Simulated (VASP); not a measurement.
The system is LaMg.

```
CELL_PARAMETERS angstrom
3.96500 0.00000 0.00000
0.00000 3.96500 0.00000
0.00000 0.00000 3.96500
ATOMIC_POSITIONS crystal
La 0.50000 0.50000 0.50000
Mg 0.00000 0.00000 0.00000
```

Base run:

| Item | Value |
| --- | --- |
| Program | VASP 6.6.1 |
| Functional | PBE |
| Potentials or basis | VASP PAW PBE potentials, release 64 (La, Mg) |
| Cutoff | 520 eV |
| k mesh | 10 × 10 × 10 |
| Occupations | gaussian, width 0.1 eV |
| Spin | no spin polarisation |

Its results: band gap on the k mesh none (metal or under the smearing width); pressure -0.1 GPa.

**Question.** The run is repeated on the same cell with these changes: k mesh from 10 × 10 × 10 to 4 × 4 × 4; further incar settings from ALGO = Normal; EDIFF = 1e-06; NBANDS = 14 to ALGO = Normal; EDIFF = 1e-07; NBANDS = 14. What comes out?

**Answer.** Band gap on the k mesh none (metal or under the smearing width); pressure -0.7 GPa.

Caveats: some runs use coarse meshes.

Of two timed runs behind this (PBE single point; inputs of 2 atoms), the shorter took 7.8 s of wall time and the longer 21 s, on one MPI rank of Intel Xeon 6975P-C (Granite Rapids). Launch command: `mpirun -np 1 vasp_std > vasp.out`. The hosts were shared, so the times are rough.
